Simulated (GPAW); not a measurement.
Set up this calculation in GPAW 26.7.0, as an ASE script.

```
Task                : single point
Functional          : TB-mBJ
Potentials or basis : GPAW PAW data sets for LDA (gpaw-data 1.2.1)
Cutoff              : 600 eV
Basis               : pw
k mesh              : 6 × 6 × 6
Occupations         : fermi-dirac, width 0.05 eV
Spin                : no spin polarisation
Maxiter             : 150
```

Zn2SeS:

```
CELL_PARAMETERS angstrom
1.95375 1.12800 6.38365
-1.95375 1.12800 6.38365
0.00000 -2.25600 6.38365
ATOMIC_POSITIONS crystal
Se 0.62453 0.62453 0.62453
Zn 0.49638 0.49638 0.49638
Zn 0.00374 0.00374 0.00374
S 0.12535 0.12535 0.12535
```

The cell comes from a database or a generator and needn't be the stable form of this composition.

The input as run:

run.py

```python
from ase import Atoms
from ase.dft.bandgap import bandgap
from ase.io import write
from gpaw import GPAW, PW

atoms = Atoms(['Se', 'Zn', 'Zn', 'S'],
              cell=[[1.9537496344, 1.1279978773, 6.383653157],
                    [-1.9537496344, 1.1279978773, 6.383653157],
                    [0.0, -2.2559957547, 6.383653157]],
              scaled_positions=[[0.62452694, 0.62452694, 0.62452694],
                                [0.49637739, 0.49637739, 0.49637739],
                                [0.00374386, 0.00374386, 0.00374386],
                                [0.12535081, 0.12535081, 0.12535081]],
              pbc=True)

calc = GPAW(mode=PW(600),
            xc='TB09',
            kpts={'size': (6, 6, 6), 'gamma': True},
            occupations={'name': 'fermi-dirac', 'width': 0.05},
            nbands=31,
            convergence={'density': 1e-05, 'energy': 1e-05},
            eigensolver='cg',
            maxiter=150,
            txt='gpaw.txt')
atoms.calc = calc
energy = atoms.get_potential_energy()
calc.write('gs.gpw')
write('result.traj', atoms)
print('Fermi level:', round(calc.get_fermi_level(), 4), 'eV')
print(f'Gap: {bandgap(calc)[0]:.4f} eV, direct: {bandgap(calc, direct=True)[0]:.4f} eV')
```

Potentials or basis: GPAW PAW data sets for LDA (gpaw-data 1.2.1), pw.

The run is started by

```bash
$ OMP_NUM_THREADS=1 python run.py
```

Results of the run:

```json
{
  "Band gap on the k mesh": "2.94 eV, direct"
}
```

Caveat: a model potential gives levels but no total energy.

Run time: 8.5 min on 1 thread of Arm Neoverse V1, with other jobs on the host, peak memory 0.47 GiB.
